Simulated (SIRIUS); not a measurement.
# GeS (Cmcm) in SIRIUS: notebook, part 4 of 4

SIRIUS 7.12.0.

## 7. Equation of state, PBEsol, 21.47 Å³/atom (volume scaled by 1.04)

sirius.json

```json
{
  "control": {
    "processing_unit": "cpu",
    "std_evp_solver_name": "lapack",
    "gen_evp_solver_name": "lapack",
    "verbosity": 2,
    "print_forces": false,
    "ortho_rf": true,
    "use_second_variation": true,
    "rmt_max": 3.0,
    "num_bands_to_print": 24,
    "save_wf": true
  },
  "parameters": {
    "electronic_structure_method": "full_potential_lapwlo",
    "xc_functionals": ["XC_GGA_X_PBE_SOL", "XC_GGA_C_PBE_SOL"],
    "core_relativity": "dirac",
    "valence_relativity": "iora",
    "num_fv_states": 45,
    "smearing": "fermi_dirac",
    "smearing_width": 0.0018374661,
    "pw_cutoff": 20,
    "gk_cutoff": 3.85,
    "lmax_apw": 10,
    "lmax_rho": 8,
    "lmax_pot": 8,
    "num_mag_dims": 0,
    "auto_rmt": 0,
    "ngridk": [7, 7, 7],
    "shiftk": [0, 0, 0],
    "num_dft_iter": 80,
    "energy_tol": 1e-07,
    "density_tol": 1e-05,
    "use_symmetry": true
  },
  "settings": {"tol_ne": 1e-10},
  "iterative_solver": {"type": "exact"},
  "mixer": {"type": "anderson", "beta": 0.5, "max_history": 8},
  "unit_cell": {
    "lattice_vectors": [[3.7030521457, -10.58578492, 0.0], [3.7030521457, 10.58578492, 0.0], [0.0, 0.0, 7.3936839425]],
    "atom_types": ["Ge", "S"],
    "atom_files": {"Ge": "Ge.json", "S": "S.json"},
    "atoms": {
      "Ge": [[0.13830015, 0.86169985, 0.25], [0.86169985, 0.13830015, 0.75]],
      "S": [[0.35090328, 0.64909672, 0.25], [0.64909672, 0.35090328, 0.75]]
    }
  }
}
```

Ge.json

```json
{
  "name": "germanium",
  "symbol": "Ge",
  "number": 32,
  "mass": 72.64,
  "rmin": 1e-06,
  "rmt": 2.18,
  "nrmt": 800,
  "rinf": 16.93,
  "core": "1s2s2p",
  "valence": [
    {"basis": [{"enu": -0.03, "dme": 0, "n": 0, "auto": 0}, {"enu": -0.03, "dme": 1, "n": 0, "auto": 0}]},
    {"l": 0, "n": 1, "basis": [{"enu": -0.0247, "dme": 0, "n": 0, "auto": 0}]},
    {"l": 1, "n": 2, "basis": [{"enu": 0.07, "dme": 0, "n": 0, "auto": 0}]},
    {"l": 2, "n": 3, "basis": [{"enu": 0.07, "dme": 0, "n": 0, "auto": 0}]},
    {"l": 3, "n": 4, "basis": [{"enu": 0.07, "dme": 0, "n": 0, "auto": 0}]}
  ],
  "lo": [
    {
      "l": 0,
      "basis": [{"enu": -0.0247, "dme": 0, "n": 0, "auto": 0}, {"enu": -0.0247, "dme": 1, "n": 0, "auto": 0}]
    },
    {
      "l": 0,
      "basis": [{"enu": -0.0247, "dme": 1, "n": 0, "auto": 0}, {"enu": -0.0247, "dme": 2, "n": 0, "auto": 0}]
    },
    {
      "l": 0,
      "basis": [{"enu": -5.9305, "dme": 0, "n": 3, "auto": 1}, {"enu": -5.9305, "dme": 1, "n": 3, "auto": 1}]
    },
    {
      "l": 0,
      "basis": [{"enu": -0.0247, "dme": 0, "n": 0, "auto": 0}, {"enu": 2.5003, "dme": 0, "n": 0, "auto": 0}]
    },
    {"l": 1, "basis": [{"enu": 0.07, "dme": 0, "n": 0, "auto": 0}, {"enu": 0.07, "dme": 1, "n": 0, "auto": 0}]},
    {
      "l": 1,
      "basis": [{"enu": -4.0166, "dme": 0, "n": 3, "auto": 1}, {"enu": -4.0166, "dme": 1, "n": 3, "auto": 1}]
    },
    {
      "l": 1,
      "basis": [{"enu": -4.0166, "dme": 1, "n": 3, "auto": 1}, {"enu": 0.07, "dme": 0, "n": 0, "auto": 0}]
    },
    {"l": 1, "basis": [{"enu": 0.07, "dme": 0, "n": 0, "auto": 0}, {"enu": 3.9417, "dme": 0, "n": 0, "auto": 0}]},
    {"l": 2, "basis": [{"enu": 0.07, "dme": 0, "n": 0, "auto": 0}, {"enu": 0.07, "dme": 1, "n": 0, "auto": 0}]},
    {
      "l": 2,
      "basis": [{"enu": -0.8692, "dme": 0, "n": 3, "auto": 1}, {"enu": -0.8692, "dme": 1, "n": 3, "auto": 1}]
    },
    {
      "l": 2,
      "basis": [{"enu": -0.8692, "dme": 1, "n": 3, "auto": 1}, {"enu": 0.07, "dme": 0, "n": 0, "auto": 0}]
    },
    {"l": 2, "basis": [{"enu": 0.07, "dme": 0, "n": 0, "auto": 0}, {"enu": 4.4467, "dme": 0, "n": 0, "auto": 0}]},
    {"l": 3, "basis": [{"enu": 0.07, "dme": 0, "n": 0, "auto": 0}, {"enu": 0.07, "dme": 1, "n": 0, "auto": 0}]},
    {"l": 3, "basis": [{"enu": 0.07, "dme": 0, "n": 0, "auto": 0}, {"enu": 3.7313, "dme": 0, "n": 0, "auto": 0}]}
  ],
  "free_atom": [... radial grid and density of the free atom, the start of the SCF ...]
}
```

S.json

```json
{
  "name": "sulphur",
  "symbol": "S",
  "number": 16,
  "mass": 32.065,
  "rmin": 1e-06,
  "rmt": 2.09,
  "nrmt": 800,
  "rinf": 13.52,
  "core": "1s",
  "valence": [
    {"basis": [{"enu": -0.03, "dme": 0, "n": 0, "auto": 0}, {"enu": -0.03, "dme": 1, "n": 0, "auto": 0}]},
    {"l": 0, "n": 1, "basis": [{"enu": -0.0666, "dme": 0, "n": 0, "auto": 0}]},
    {"l": 1, "n": 2, "basis": [{"enu": 0.07, "dme": 0, "n": 0, "auto": 0}]},
    {"l": 2, "n": 3, "basis": [{"enu": 0.07, "dme": 0, "n": 0, "auto": 0}]},
    {"l": 3, "n": 4, "basis": [{"enu": 0.07, "dme": 0, "n": 0, "auto": 0}]}
  ],
  "lo": [
    {
      "l": 0,
      "basis": [{"enu": -0.0666, "dme": 0, "n": 0, "auto": 0}, {"enu": -0.0666, "dme": 1, "n": 0, "auto": 0}]
    },
    {
      "l": 0,
      "basis": [{"enu": -0.0666, "dme": 1, "n": 0, "auto": 0}, {"enu": -0.0666, "dme": 2, "n": 0, "auto": 0}]
    },
    {
      "l": 0,
      "basis": [{"enu": -7.4063, "dme": 0, "n": 2, "auto": 1}, {"enu": -7.4063, "dme": 1, "n": 2, "auto": 1}]
    },
    {
      "l": 0,
      "basis": [{"enu": -0.0666, "dme": 0, "n": 0, "auto": 0}, {"enu": 2.6806, "dme": 0, "n": 0, "auto": 0}]
    },
    {"l": 1, "basis": [{"enu": 0.07, "dme": 0, "n": 0, "auto": 0}, {"enu": 0.07, "dme": 1, "n": 0, "auto": 0}]},
    {
      "l": 1,
      "basis": [{"enu": -5.4182, "dme": 0, "n": 2, "auto": 1}, {"enu": -5.4182, "dme": 1, "n": 2, "auto": 1}]
    },
    {
      "l": 1,
      "basis": [{"enu": -5.4182, "dme": 1, "n": 2, "auto": 1}, {"enu": 0.07, "dme": 0, "n": 0, "auto": 0}]
    },
    {"l": 1, "basis": [{"enu": 0.07, "dme": 0, "n": 0, "auto": 0}, {"enu": 4.2824, "dme": 0, "n": 0, "auto": 0}]},
    {"l": 2, "basis": [{"enu": 0.07, "dme": 0, "n": 0, "auto": 0}, {"enu": 0.07, "dme": 1, "n": 0, "auto": 0}]},
    {"l": 2, "basis": [{"enu": 0.07, "dme": 1, "n": 0, "auto": 0}, {"enu": 0.07, "dme": 2, "n": 0, "auto": 0}]},
    {"l": 2, "basis": [{"enu": 0.07, "dme": 0, "n": 0, "auto": 0}, {"enu": 3.6413, "dme": 0, "n": 0, "auto": 0}]},
    {"l": 3, "basis": [{"enu": 0.07, "dme": 0, "n": 0, "auto": 0}, {"enu": 0.07, "dme": 1, "n": 0, "auto": 0}]}
  ],
  "free_atom": [... radial grid and density of the free atom, the start of the SCF ...]
}
```

sirius_start.json

```json
{
  "control": {
    "processing_unit": "cpu",
    "std_evp_solver_name": "lapack",
    "gen_evp_solver_name": "lapack",
    "verbosity": 1,
    "print_forces": false,
    "ortho_rf": true,
    "use_second_variation": true,
    "rmt_max": 3.0,
    "num_bands_to_print": 24,
    "save_wf": false
  },
  "parameters": {
    "electronic_structure_method": "full_potential_lapwlo",
    "xc_functionals": ["XC_LDA_X", "XC_LDA_C_PW"],
    "core_relativity": "dirac",
    "valence_relativity": "iora",
    "num_fv_states": 45,
    "smearing": "fermi_dirac",
    "smearing_width": 0.0055123983,
    "pw_cutoff": 20,
    "gk_cutoff": 3.08,
    "lmax_apw": 10,
    "lmax_rho": 8,
    "lmax_pot": 8,
    "num_mag_dims": 0,
    "auto_rmt": 0,
    "ngridk": [3, 3, 3],
    "shiftk": [0, 0, 0],
    "num_dft_iter": 30,
    "energy_tol": 0.01,
    "density_tol": 0.05,
    "use_symmetry": true
  },
  "settings": {"tol_ne": 1e-10},
  "iterative_solver": {"type": "exact"},
  "mixer": {"type": "anderson", "beta": 0.5, "max_history": 8},
  "unit_cell": {
    "lattice_vectors": [[3.7030521457, -10.58578492, 0.0], [3.7030521457, 10.58578492, 0.0], [0.0, 0.0, 7.3936839425]],
    "atom_types": ["Ge", "S"],
    "atom_files": {"Ge": "Ge.json", "S": "S.json"},
    "atoms": {
      "Ge": [[0.13830015, 0.86169985, 0.25], [0.86169985, 0.13830015, 0.75]],
      "S": [[0.35090328, 0.64909672, 0.25], [0.64909672, 0.35090328, 0.75]]
    }
  }
}
```

Launch:

```sh
> OMP_NUM_THREADS=2 sirius.scf --input=sirius_start.json --output=start.json
> OMP_NUM_THREADS=2 sirius.scf --input=sirius.json --output=output.json --task=1
```

It took 4.9 min on 2 threads of Arm Neoverse V1, shared host; peak memory 1.1 GiB.

Results (log left out):

- Free energy: -135847.0445 eV
- Band gap on the k mesh: 0.85 eV, indirect (least direct gap 1.37 eV)
- All electrons inside the program's atomic spheres: Ge 29.80; S 14.13 (radii Ge 2.18, S 2.09 bohr)

Caveat: an odd mesh through Γ misses points on the zone boundary, where band edges often lie.

## 8. Equation of state, PBEsol, 21.89 Å³/atom (volume scaled by 1.06)

sirius.json: that of step 7 with these lines changed.

```diff
@@ -39,3 +39,3 @@
   "unit_cell": {
-    "lattice_vectors": [[3.7030521457, -10.58578492, 0.0], [3.7030521457, 10.58578492, 0.0], [0.0, 0.0, 7.3936839425]],
+    "lattice_vectors": [[3.726639101, -10.6532121196, 0.0], [3.726639101, 10.6532121196, 0.0], [0.0, 0.0, 7.4407787406]],
     "atom_types": ["Ge", "S"],
```

Ge.json

```json
{
  "name": "germanium",
  "symbol": "Ge",
  "number": 32,
  "mass": 72.64,
  "rmin": 1e-06,
  "rmt": 2.18,
  "nrmt": 800,
  "rinf": 16.93,
  "core": "1s2s2p",
  "valence": [
    {"basis": [{"enu": -0.04, "dme": 0, "n": 0, "auto": 0}, {"enu": -0.04, "dme": 1, "n": 0, "auto": 0}]},
    {"l": 0, "n": 1, "basis": [{"enu": -0.0347, "dme": 0, "n": 0, "auto": 0}]},
    {"l": 1, "n": 2, "basis": [{"enu": 0.06, "dme": 0, "n": 0, "auto": 0}]},
    {"l": 2, "n": 3, "basis": [{"enu": 0.06, "dme": 0, "n": 0, "auto": 0}]},
    {"l": 3, "n": 4, "basis": [{"enu": 0.06, "dme": 0, "n": 0, "auto": 0}]}
  ],
  "lo": [
    {
      "l": 0,
      "basis": [{"enu": -0.0347, "dme": 0, "n": 0, "auto": 0}, {"enu": -0.0347, "dme": 1, "n": 0, "auto": 0}]
    },
    {
      "l": 0,
      "basis": [{"enu": -0.0347, "dme": 1, "n": 0, "auto": 0}, {"enu": -0.0347, "dme": 2, "n": 0, "auto": 0}]
    },
    {
      "l": 0,
      "basis": [{"enu": -5.9405, "dme": 0, "n": 3, "auto": 1}, {"enu": -5.9405, "dme": 1, "n": 3, "auto": 1}]
    },
    {
      "l": 0,
      "basis": [{"enu": -0.0347, "dme": 0, "n": 0, "auto": 0}, {"enu": 2.4903, "dme": 0, "n": 0, "auto": 0}]
    },
    {"l": 1, "basis": [{"enu": 0.06, "dme": 0, "n": 0, "auto": 0}, {"enu": 0.06, "dme": 1, "n": 0, "auto": 0}]},
    {
      "l": 1,
      "basis": [{"enu": -4.0266, "dme": 0, "n": 3, "auto": 1}, {"enu": -4.0266, "dme": 1, "n": 3, "auto": 1}]
    },
    {
      "l": 1,
      "basis": [{"enu": -4.0266, "dme": 1, "n": 3, "auto": 1}, {"enu": 0.06, "dme": 0, "n": 0, "auto": 0}]
    },
    {"l": 1, "basis": [{"enu": 0.06, "dme": 0, "n": 0, "auto": 0}, {"enu": 3.9317, "dme": 0, "n": 0, "auto": 0}]},
    {"l": 2, "basis": [{"enu": 0.06, "dme": 0, "n": 0, "auto": 0}, {"enu": 0.06, "dme": 1, "n": 0, "auto": 0}]},
    {
      "l": 2,
      "basis": [{"enu": -0.8792, "dme": 0, "n": 3, "auto": 1}, {"enu": -0.8792, "dme": 1, "n": 3, "auto": 1}]
    },
    {
      "l": 2,
      "basis": [{"enu": -0.8792, "dme": 1, "n": 3, "auto": 1}, {"enu": 0.06, "dme": 0, "n": 0, "auto": 0}]
    },
    {"l": 2, "basis": [{"enu": 0.06, "dme": 0, "n": 0, "auto": 0}, {"enu": 4.4367, "dme": 0, "n": 0, "auto": 0}]},
    {"l": 3, "basis": [{"enu": 0.06, "dme": 0, "n": 0, "auto": 0}, {"enu": 0.06, "dme": 1, "n": 0, "auto": 0}]},
    {"l": 3, "basis": [{"enu": 0.06, "dme": 0, "n": 0, "auto": 0}, {"enu": 3.7213, "dme": 0, "n": 0, "auto": 0}]}
  ],
  "free_atom": [... radial grid and density of the free atom, the start of the SCF ...]
}
```

S.json

```json
{
  "name": "sulphur",
  "symbol": "S",
  "number": 16,
  "mass": 32.065,
  "rmin": 1e-06,
  "rmt": 2.09,
  "nrmt": 800,
  "rinf": 13.52,
  "core": "1s",
  "valence": [
    {"basis": [{"enu": -0.04, "dme": 0, "n": 0, "auto": 0}, {"enu": -0.04, "dme": 1, "n": 0, "auto": 0}]},
    {"l": 0, "n": 1, "basis": [{"enu": -0.0766, "dme": 0, "n": 0, "auto": 0}]},
    {"l": 1, "n": 2, "basis": [{"enu": 0.06, "dme": 0, "n": 0, "auto": 0}]},
    {"l": 2, "n": 3, "basis": [{"enu": 0.06, "dme": 0, "n": 0, "auto": 0}]},
    {"l": 3, "n": 4, "basis": [{"enu": 0.06, "dme": 0, "n": 0, "auto": 0}]}
  ],
  "lo": [
    {
      "l": 0,
      "basis": [{"enu": -0.0766, "dme": 0, "n": 0, "auto": 0}, {"enu": -0.0766, "dme": 1, "n": 0, "auto": 0}]
    },
    {
      "l": 0,
      "basis": [{"enu": -0.0766, "dme": 1, "n": 0, "auto": 0}, {"enu": -0.0766, "dme": 2, "n": 0, "auto": 0}]
    },
    {
      "l": 0,
      "basis": [{"enu": -7.4163, "dme": 0, "n": 2, "auto": 1}, {"enu": -7.4163, "dme": 1, "n": 2, "auto": 1}]
    },
    {
      "l": 0,
      "basis": [{"enu": -0.0766, "dme": 0, "n": 0, "auto": 0}, {"enu": 2.6706, "dme": 0, "n": 0, "auto": 0}]
    },
    {"l": 1, "basis": [{"enu": 0.06, "dme": 0, "n": 0, "auto": 0}, {"enu": 0.06, "dme": 1, "n": 0, "auto": 0}]},
    {
      "l": 1,
      "basis": [{"enu": -5.4282, "dme": 0, "n": 2, "auto": 1}, {"enu": -5.4282, "dme": 1, "n": 2, "auto": 1}]
    },
    {
      "l": 1,
      "basis": [{"enu": -5.4282, "dme": 1, "n": 2, "auto": 1}, {"enu": 0.06, "dme": 0, "n": 0, "auto": 0}]
    },
    {"l": 1, "basis": [{"enu": 0.06, "dme": 0, "n": 0, "auto": 0}, {"enu": 4.2724, "dme": 0, "n": 0, "auto": 0}]},
    {"l": 2, "basis": [{"enu": 0.06, "dme": 0, "n": 0, "auto": 0}, {"enu": 0.06, "dme": 1, "n": 0, "auto": 0}]},
    {"l": 2, "basis": [{"enu": 0.06, "dme": 1, "n": 0, "auto": 0}, {"enu": 0.06, "dme": 2, "n": 0, "auto": 0}]},
    {"l": 2, "basis": [{"enu": 0.06, "dme": 0, "n": 0, "auto": 0}, {"enu": 3.6313, "dme": 0, "n": 0, "auto": 0}]},
    {"l": 3, "basis": [{"enu": 0.06, "dme": 0, "n": 0, "auto": 0}, {"enu": 0.06, "dme": 1, "n": 0, "auto": 0}]}
  ],
  "free_atom": [... radial grid and density of the free atom, the start of the SCF ...]
}
```

sirius_start.json: that of step 7 with these lines changed.

```diff
@@ -39,3 +39,3 @@
   "unit_cell": {
-    "lattice_vectors": [[3.7030521457, -10.58578492, 0.0], [3.7030521457, 10.58578492, 0.0], [0.0, 0.0, 7.3936839425]],
+    "lattice_vectors": [[3.726639101, -10.6532121196, 0.0], [3.726639101, 10.6532121196, 0.0], [0.0, 0.0, 7.4407787406]],
     "atom_types": ["Ge", "S"],
```

Launch:

```sh
> OMP_NUM_THREADS=2 sirius.scf --input=sirius_start.json --output=start.json
> OMP_NUM_THREADS=2 sirius.scf --input=sirius.json --output=output.json --task=1
```

It took 5.1 min on 2 threads of Arm Neoverse V1, shared host; peak memory 1.1 GiB.

Results (log left out):

```
Free energy                                       : -135846.9981 eV
Band gap on the k mesh                            : 0.91 eV, indirect (least direct gap 1.39 eV)
All electrons inside the program's atomic spheres : Ge 29.79; S 14.12 (radii Ge 2.18, S 2.09 bohr)
```

Caveat: an odd mesh through Γ misses points on the zone boundary, where band edges often lie.

## 9. Equation of state, PBEsol

Potentials or basis: all-electron FP-LAPW, apw+lo standard.

No new run: the results of the series are fitted here.

Results:

| Quantity | Value |
| --- | --- |
| Equilibrium volume | 20.07 Å³/atom |
| Bulk modulus at fixed shape and positions | 67 GPa |
| Pressure derivative of the bulk modulus | 3.5 |

Energy against volume, from the lowest point:
```csv
volume (Å³/atom),energy (meV/atom)
19.409,4.45
19.822,0.39
20.235,0.00
20.648,3.13
21.061,9.31
21.474,18.35
21.887,29.97
```

Caveat: the cell was scaled at fixed shape and fractional positions, which overstates the stiffness of a crystal with free parameters, most of all of layers and chains.
